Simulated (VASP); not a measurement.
Y2Ti2O7:

```
CELL_PARAMETERS angstrom
0.00000 5.04930 5.04930
5.04930 0.00000 5.04930
5.04930 5.04930 0.00000
ATOMIC_POSITIONS crystal
Y 0.12500 0.12500 0.12500
Y 0.62500 0.12500 0.12500
Y 0.12500 0.12500 0.62500
Y 0.12500 0.62500 0.12500
Ti 0.62500 0.62500 0.62500
Ti 0.12500 0.62500 0.62500
Ti 0.62500 0.62500 0.12500
Ti 0.62500 0.12500 0.62500
O 0.54970 0.95030 0.95030
O 0.70030 0.29970 0.70030
O 0.95030 0.54970 0.54970
O 0.29970 0.70030 0.29970
O 0.95030 0.54970 0.95030
O 0.70030 0.70030 0.29970
O 0.54970 0.95030 0.54970
O 0.29970 0.29970 0.70030
O 0.70030 0.29970 0.29970
O 0.95030 0.95030 0.54970
O 0.29970 0.70030 0.70030
O 0.54970 0.54970 0.95030
O 0.00000 0.00000 0.00000
O 0.25000 0.25000 0.25000
```

```yaml
Program: VASP 6.6.1
Task: relaxation of cell and atoms
Functional: LDA
Potentials_or_basis: VASP PAW LDA potentials, release 64 (Y_sv, Ti_sv, O)
Cutoff: 600 eV
k_mesh: 6 × 6 × 6
Occupations: gaussian, width 0.03 eV
Spin: no spin polarisation
```

At the start: pressure -6.3 GPa; volume 11.70 Å³/atom.

Problem. Where does the relaxation end?

Solution. Over 7 steps the energy falls by 19.3 meV/atom and the volume is 11.25 Å³/atom (-3.9 %); space group Fd-3m (No. 227, to 0.05 Å).

The path:
| step | energy change (eV) | largest force (eV/Å) | pressure (GPa) | volume (Å³) |
| --- | --- | --- | --- | --- |
| 1 | 0.0000 | 0.6268 | -6.32 | 257.47 |
| 2 | -0.1872 | 0.5367 | 7.50 | 240.65 |
| 3 | -0.2911 | 0.5773 | 1.95 | 246.76 |
| 4 | -0.4226 | 0.0659 | 0.35 | 247.17 |
| 5 | -0.4244 | 0.0000 | 0.16 | 247.23 |
| 6 | -0.4244 | 0.0117 | 0.12 | 247.24 |
| 7 | -0.4245 | 0.0093 | -0.13 | 247.54 |

Final structure:
```yaml
crystal:
  lattice:
    - [0.00000, 4.98353, 4.98353]
    - [4.98353, 0.00000, 4.98353]
    - [4.98353, 4.98353, 0.00000]
  atoms:
    - { symbol: Y, position: [0.12500, 0.12500, 0.12500] }
    - { symbol: Y, position: [0.62500, 0.12500, 0.12500] }
    - { symbol: Y, position: [0.12500, 0.12500, 0.62500] }
    - { symbol: Y, position: [0.12500, 0.62500, 0.12500] }
    - { symbol: Ti, position: [0.62500, 0.62500, 0.62500] }
    - { symbol: Ti, position: [0.12500, 0.62500, 0.62500] }
    - { symbol: Ti, position: [0.62500, 0.62500, 0.12500] }
    - { symbol: Ti, position: [0.62500, 0.12500, 0.62500] }
    - { symbol: O, position: [0.54402, 0.95598, 0.95598] }
    - { symbol: O, position: [0.70598, 0.29402, 0.70598] }
    - { symbol: O, position: [0.95598, 0.54402, 0.54402] }
    - { symbol: O, position: [0.29402, 0.70598, 0.29402] }
    - { symbol: O, position: [0.95598, 0.54402, 0.95598] }
    - { symbol: O, position: [0.70598, 0.70598, 0.29402] }
    - { symbol: O, position: [0.54402, 0.95598, 0.54402] }
    - { symbol: O, position: [0.29402, 0.29402, 0.70598] }
    - { symbol: O, position: [0.70598, 0.29402, 0.29402] }
    - { symbol: O, position: [0.95598, 0.95598, 0.54402] }
    - { symbol: O, position: [0.29402, 0.70598, 0.70598] }
    - { symbol: O, position: [0.54402, 0.54402, 0.95598] }
    - { symbol: O, position: [0.00000, 0.00000, 0.00000] }
    - { symbol: O, position: [0.25000, 0.25000, 0.25000] }
```

Time and hardware: the LDA cell relaxation behind this (22 atoms in its input) took 11 min of wall time on 4 MPI ranks of Intel Xeon 6975P-C (Granite Rapids). The command was `mpirun -np 4 vasp_std > vasp.out`. The host was shared with other jobs, which can slow a run.
